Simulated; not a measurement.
The system is Cl.

```
CELL_PARAMETERS angstrom
3.14500 -2.25000 0.00000
3.14500 2.25000 0.00000
0.00000 0.00000 8.21000
ATOMIC_POSITIONS crystal
Cl 0.37000 0.63000 0.40000
Cl 0.13000 0.87000 0.90000
Cl 0.63000 0.37000 0.60000
Cl 0.87000 0.13000 0.10000
```

```yaml
Program: an electronic-structure code
Task: relaxation of cell and atoms
Functional: PBE
Potentials_or_basis: JTH PAW
Cutoff: "930 eV (not typed: the program's choice for these potentials)"
k_mesh: 7 × 7 × 4
Occupations: fermi-dirac, width 0.05 eV
Spin: no spin polarisation
```

At the start: volume 29.05 Å³/atom.

How do energy, volume and symmetry change on relaxing?

It ends after 10 steps and the volume is 35.51 Å³/atom (+22.2 %); space group Cmce (No. 64, to 0.05 Å).

The path:
| step | energy change (eV) | largest force (eV/Å) | volume (Å³) |
| --- | --- | --- | --- |
| 1 | 0.0000 | 0.1021 | 116.19 |
| 2 | -0.0418 | 0.0331 | 122.61 |
| 3 | -0.0629 | 0.0320 | 129.96 |
| 4 | -0.0746 | 0.1391 | 132.74 |
| 5 | -0.0833 | 0.0033 | 136.68 |
| 6 | -0.0868 | 0.0058 | 139.09 |
| 7 | -0.0871 | 0.0131 | 140.55 |
| 8 | -0.0871 | 0.0132 | 141.30 |
| 9 | -0.0871 | 0.0031 | 142.04 |
| 10 | -0.0890 | 0.0035 | 142.04 |

Final structure:
```
Cl
1.0
     3.97174   -2.14624    0.00000
     3.97174    2.14624    0.00000
     0.00000    0.00000    8.33125
Cl
4
Direct
  0.38616 0.61384 0.39342
  0.11384 0.88616 0.89342
  0.61384 0.38616 0.60658
  0.88616 0.11384 0.10658
```

Caveat: the volume moved by over 15 %; the plane-wave basis is chosen anew once the cell has moved, so the energies of steps on either side of that aren't comparable.

The PBE cell relaxation behind this (4 atoms in its input) needed 76 s of wall time on 2 threads of AMD EPYC 7R32 (Zen 2), with a peak memory of 0.77 GiB. The command was `dft run input.yaml --threads 2 --pin off --max-ram 5632MiB --backend cpu --events-out ev --progress --plain --runs-dir out`. The host was shared, and the program was a development build.
